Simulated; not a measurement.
# InTeBr: a Te atom hops into a vacancy

One Te atom is taken out of a 2×1×1 supercell of InTeBr. How high is the barrier for its neighbour Te4, 4.32 Å away, to move into the hole? The program relaxes both ends, then the band.

Program: an electronic-structure code. Level of theory: DFT PBE, plane waves, PAW, scalar-relativistic, no spin polarisation. These are calculated values, not measurements.

## Step 1: The starting structure

The cell holds 23 atoms (Br8In8Te7): a = 14.707 Å, b = 7.581 Å, c = 8.177 Å, α = 90.00°, β = 64.77°, γ = 90.00°.

The empty site lies at (1.63, 4.78, 7.87) Å, and Te4 starts at (5.36, 2.80, 6.96) Å. All atoms were shaken by about 0.02 Å to break the symmetry.

The coordinates stand in the first input below.

## Step 2: The band

crystal.atoms is the first end and neb.final_atoms the second, which differs in Te4 alone.

The input, input.yaml:

```yaml
crystal:
  lattice:
    - [14.707236, 0.0, 0.0]
    - [0.0, 7.58073, 0.0]
    - [3.485145, 0.0, 7.396559]
  atoms:
    - { symbol: Te, position: [0.3901697, 0.13102651, 0.43910229] }
    - { symbol: Te, position: [0.35980982, 0.62768501, 0.06005797] }
    - { symbol: Te, position: [0.11233344, 0.86893913, 0.56368508] }
    - { symbol: Te, position: [0.14176538, 0.36900397, 0.94041872] }
    - { symbol: In, position: [0.4282634, 0.29919883, 0.12142699] }
    - { symbol: In, position: [0.32258931, 0.80108974, 0.37596195] }
    - { symbol: In, position: [0.0744166, 0.70004603, 0.88111886] }
    - { symbol: In, position: [0.17891842, 0.20330604, 0.61574227] }
    - { symbol: Br, position: [0.38333222, 0.10113311, 0.91541127] }
    - { symbol: Br, position: [0.36695991, 0.59946398, 0.58147122] }
    - { symbol: Br, position: [0.11691126, 0.89714877, 0.07900192] }
    - { symbol: Br, position: [0.1333586, 0.39725661, 0.41639113] }
    - { symbol: Te, position: [0.88748842, 0.12950691, 0.44459943] }
    - { symbol: Te, position: [0.61033525, 0.86710567, 0.55705427] }
    - { symbol: Te, position: [0.63939364, 0.36889662, 0.94325917] }
    - { symbol: In, position: [0.9275181, 0.30005595, 0.11764639] }
    - { symbol: In, position: [0.821021, 0.80058553, 0.38261469] }
    - { symbol: In, position: [0.57399447, 0.69794109, 0.88246747] }
    - { symbol: In, position: [0.67649622, 0.19612107, 0.62160023] }
    - { symbol: Br, position: [0.88378635, 0.1019666, 0.92036026] }
    - { symbol: Br, position: [0.8654233, 0.60051091, 0.58716687] }
    - { symbol: Br, position: [0.61544961, 0.89666816, 0.085242] }
    - { symbol: Br, position: [0.63410872, 0.39570704, 0.41921345] }
kpoints:
  mp_grid: { grid: [1, 2, 2] }
magnetization:
  spin_polarized: false
scf:
  occupations: { method: fermi_dirac, width: 0.05 }
hamiltonian:
  pseudopotentials: { kind: paw }
  xc: pbe
basis:
  ecutwfc: 420
neb:
  images: 3
  relax_end_points: true
  climbing: true
  f_tol: 0.1
  max_iterations: 40
  order_check: false
  final_atoms:
    - { symbol: Te, position: [0.3901697, 0.13102651, 0.43910229] }
    - { symbol: Te, position: [0.35980982, 0.62768501, 0.06005797] }
    - { symbol: Te, position: [0.11233344, 0.86893913, 0.56368508] }
    - { symbol: Te, position: [-0.1411491, 0.63011249, 1.06337215] }
    - { symbol: In, position: [0.4282634, 0.29919883, 0.12142699] }
    - { symbol: In, position: [0.32258931, 0.80108974, 0.37596195] }
    - { symbol: In, position: [0.0744166, 0.70004603, 0.88111886] }
    - { symbol: In, position: [0.17891842, 0.20330604, 0.61574227] }
    - { symbol: Br, position: [0.38333222, 0.10113311, 0.91541127] }
    - { symbol: Br, position: [0.36695991, 0.59946398, 0.58147122] }
    - { symbol: Br, position: [0.11691126, 0.89714877, 0.07900192] }
    - { symbol: Br, position: [0.1333586, 0.39725661, 0.41639113] }
    - { symbol: Te, position: [0.88748842, 0.12950691, 0.44459943] }
    - { symbol: Te, position: [0.61033525, 0.86710567, 0.55705427] }
    - { symbol: Te, position: [0.63939364, 0.36889662, 0.94325917] }
    - { symbol: In, position: [0.9275181, 0.30005595, 0.11764639] }
    - { symbol: In, position: [0.821021, 0.80058553, 0.38261469] }
    - { symbol: In, position: [0.57399447, 0.69794109, 0.88246747] }
    - { symbol: In, position: [0.67649622, 0.19612107, 0.62160023] }
    - { symbol: Br, position: [0.88378635, 0.1019666, 0.92036026] }
    - { symbol: Br, position: [0.8654233, 0.60051091, 0.58716687] }
    - { symbol: Br, position: [0.61544961, 0.89666816, 0.085242] }
    - { symbol: Br, position: [0.63410872, 0.39570704, 0.41921345] }
```

On the command line:

```bash
dft run input.yaml --threads 4 --pin off --max-ram 8192MiB --backend cpu --events-out ev --progress --plain --runs-dir out
```

Before running it: what results should come out? Wanted: relaxation of the ends; barrier forwards; barrier backwards; second end relative to first; highest image.

The runs gave:

| quantity | value |
| --- | --- |
| relaxation of the ends | 1.661 eV lower, moves up to 1.29 Å; 1.682 eV lower, moves up to 1.29 Å |
| barrier forwards | 0.72 eV |
| barrier backwards | 0.72 eV |
| second end relative to first | 0.000 eV |
| highest image | 2 of 0 to 4, climbing |
| band iterations | 21 |

**Reading.** The top lies 0.72 eV above the first end, or 28 kT at room temperature. The ends differ by 1 meV at most. The input switches the test of curvatures off, so the top was not shown to be a first-order saddle. A notice in the log puts the barrier in doubt: the highest image may not be the path's top. In 23 atoms the vacancy feels its images, and neither cell size nor mesh was tested. The vacancy is neutral; charged ones, often the stable form in such a crystal, weren't run, and their barriers can differ. The k-mesh is coarse.

The run behind this (23 atoms in its input) took 21 min of wall time on 4 threads of Arm Neoverse V1, with a peak memory of 4 GiB. The host was shared, and the program was a development build.
